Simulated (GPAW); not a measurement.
The system is AlAu.

```
Au Al
1.0
     3.22394    0.00000    0.00000
     0.00000    3.22394    0.00000
     0.00000    0.00000    3.22394
Au Al
1 1
Direct
  0.50000 0.50000 0.50000
  0.00000 0.00000 0.00000
```

The cell comes from a database or a generator and needn't be the stable form of this composition.

```yaml
Program: GPAW 26.7.0
Task: relaxation of cell and atoms
Functional: PBEsol
Dispersion: D3
Potentials_or_basis: PAW data sets generated in the run's folder for this functional
Cutoff: 600 eV
Basis: pw
k_mesh: 8 × 8 × 8
Occupations: fermi-dirac, width 0.05 eV
Spin: no spin polarisation
```

At the start: pressure -7.1 GPa; volume 16.75 Å³/atom.

Task: How do energy, volume and symmetry change on relaxing?

Result: Over 4 steps the energy falls by 24.4 meV/atom and the volume is 15.72 Å³/atom (-6.2 %); space group Pm-3m (No. 221, to 0.05 Å).

The path:
| step | energy change (eV) | largest force (eV/Å) | pressure (GPa) | volume (Å³) |
| --- | --- | --- | --- | --- |
| 1 | 0.0000 | 0.0000 | -7.14 | 33.51 |
| 2 | -0.0211 | 0.0000 | -5.58 | 32.98 |
| 3 | -0.0483 | 0.0000 | 0.73 | 31.26 |
| 4 | -0.0487 | 0.0000 | -0.06 | 31.44 |

Final structure:
```cif
data_structure
_symmetry_space_group_name_H-M 'P 1'
_symmetry_Int_Tables_number 1
_cell_length_a 3.1563
_cell_length_b 3.1563
_cell_length_c 3.1563
_cell_angle_alpha 90.000
_cell_angle_beta 90.000
_cell_angle_gamma 90.000
_cell_volume 31.44
loop_
_atom_site_label
_atom_site_type_symbol
_atom_site_fract_x
_atom_site_fract_y
_atom_site_fract_z
_atom_site_occupancy
Au1 Au 0.50000 0.50000 0.50000 1
Al1 Al 0.00000 0.00000 0.00000 1
```

Caveat: with this Au data set, volumes or pressures lay over 1.5 % or 2 GPa off other programs in two to four cells of ten; the real-space grid changes only in steps as the cell moves; pairwise dispersion overbinds metals, which lowers pressure and volume.

Time and hardware: the PBEsol+D3 cell relaxation behind this (2 atoms in its input) took 47 s of wall time on one thread of Arm Neoverse V1. The host was shared with other jobs.
